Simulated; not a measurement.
I need a phonon calculation by finite displacements of SrPb₃, space group Pm-3m. Use the program's Python interface. Settings: LDA, PAW, the default cutoff (420 eV here), 6×6×6 k-points, Fermi-Dirac smearing of 0.15 eV.

```cif
data_structure
_symmetry_space_group_name_H-M 'P 1'
_symmetry_Int_Tables_number 1
_cell_length_a 5.0048
_cell_length_b 5.0048
_cell_length_c 5.0048
_cell_angle_alpha 90.000
_cell_angle_beta 90.000
_cell_angle_gamma 90.000
_cell_volume 125.36
loop_
_atom_site_label
_atom_site_type_symbol
_atom_site_fract_x
_atom_site_fract_y
_atom_site_fract_z
_atom_site_occupancy
Sr1 Sr 0.00000 0.00000 0.00000 1
Pb1 Pb 0.00000 0.50000 0.50000 1
Pb2 Pb 0.50000 0.00000 0.50000 1
Pb3 Pb 0.50000 0.50000 0.00000 1
```

`phonons_srpb3.py`:
```python
# -*- coding: utf-8 -*-
"""Lattice dynamics of SrPb3 in a supercell."""

from pathlib import Path

import dft as az
import numpy as np

vectors = np.array([
    [5.004822, 0.0, 0.0],
    [0.0, 5.004822, 0.0],
    [0.0, 0.0, 5.004822],
])
structure = (
    az.Lattice.of(vectors)
    .atom("Sr", [0.0, 0.0, 0.0])
    .atom("Pb", [0.0, 0.5, 0.5])
    .atom("Pb", [0.5, 0.0, 0.5])
    .atom("Pb", [0.5, 0.5, 0.0])
)

# the cell itself: zone-centre modes alone
model = structure.calculation()
model = model.occupations("fermi_dirac", width=0.15)
model = model.functional("lda")
model = model.kpoints(6, 6, 6)
model = model.phonons("fd", supercell=1)
outcome = model.run(threads=1, runs_dir="out")
folder = Path(outcome.output_folder) / "results"
ph = outcome.phonons

print("modes at Gamma (1/cm):", np.round(ph.gamma_omega_inv_cm, 1) + 0.0)
print(f"{ph.n_members} displaced supercells, sum-rule residual {ph.asr_residual_pre_ev_ang2:.1e} eV/A^2")
optical = np.sort(ph.gamma_omega_inv_cm)
print("imaginary modes at Gamma:", int((optical < -10).sum()), "- highest mode", round(float(optical[-1]), 1), "1/cm")
```

`python phonons_srpb3.py` gives:
```text
DeckWarning: basis.ecutwfc = 420 eV, auto-derived from the records' recommended cutoffs: set by Sr (normal level)
RunWarning: on the 12×12×12 q-mesh 252 entries of the irreducible table, 3.000e0 modes per cell, the lowest at -29.17 cm⁻¹, stand at or below zero and are read as no rigid motion or as one in doubt: [...]
modes at Gamma (1/cm): [-29.2 -29.2 -29.2   0.    0.    0.   47.6  47.6  47.6 112.6 112.6 112.6]
2 displaced supercells, sum-rule residual 3.0e-04 eV/A^2
imaginary modes at Gamma: 3 - highest mode 112.6 1/cm
```
(Warnings from the package without file and line, shortened.)

The cell isn't relaxed first, so the values belong to this volume. For a metal this k-point mesh is coarse: on a finer one energies can move by several to tens of meV an atom and pressures by half a GPa or more, differences at one mesh by less. Spin-orbit coupling, which matters for elements this heavy, is left out. Some modes are imaginary (printed negative) at these settings, from an unstable structure or from unconverged force constants, so sums over modes carry no meaning. The structure comes from a database of computed cells and needn't be a stable or known phase. The structure is taken as given and the supercell is small; imaginary modes can come from an unrelaxed or unstable start. Phonons of metals also depend on mesh and smearing. Hardware and time: 52 s on 1 thread of Arm Neoverse V1, with other jobs on the host, peak memory 0.58 GiB.
